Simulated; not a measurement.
Runs of the program on HgS. It takes space group F-43m (No. 216, cubic). The conventional cell has a = 5.852 Å, b = 5.852 Å, c = 5.852 Å, α = 90.00°, β = 90.00°, γ = 90.00°. Hg (site symmetry -43m) is surrounded by 4 S at 2.53 Å. Around S (site symmetry -43m) lie 4 Hg at 2.53 Å. Measurements of this composition are mostly on another form, of space group No. 152.

```tsv
task	level	cell	pressure (GPa)	V0 of scaled cells (Å³/atom)	relaxed volume (Å³/atom)	B0 (GPa)
relaxation of cell and atoms	BLYP+D3(BJ)	relaxed	0.0	-	(a)	-
equation of state	LDA	as given	-	24.55	-	67
equation of state	r2SCAN	as given	-	26.04	-	(b)
relaxation of cell and atoms	BLYP	relaxed	0.0	-	28.91	-
```

Alike in all rows: potentials or basis all-electron LAPW, scalar-relativistic; no spin polarisation; k mesh 8 × 8 × 8; smearing fermi-dirac 0.05 eV; basis error allowed 0.001 eV/atom.

**Question.** Fill in the values left out.

**Answer.** (a) 26.38; (b) 59.

Caveats: the volume moved by over 15 % (some runs); the volume moved by +15 % from the deposited cell, more than functionals usually miss (some runs).

Runs at the PBE level aren't shown here.

Wall-clock times with 2 atoms in the input: BLYP+D3(BJ) cell relaxation, 34 s; BLYP cell relaxation, 50 s; LDA equation of state, 1.9 min; r2SCAN equation of state, 2.6 min. They ran on one thread of Arm Neoverse V1 or Arm Neoverse V2. This isn't a like-for-like benchmark. The hosts were shared, and the program was a development build.
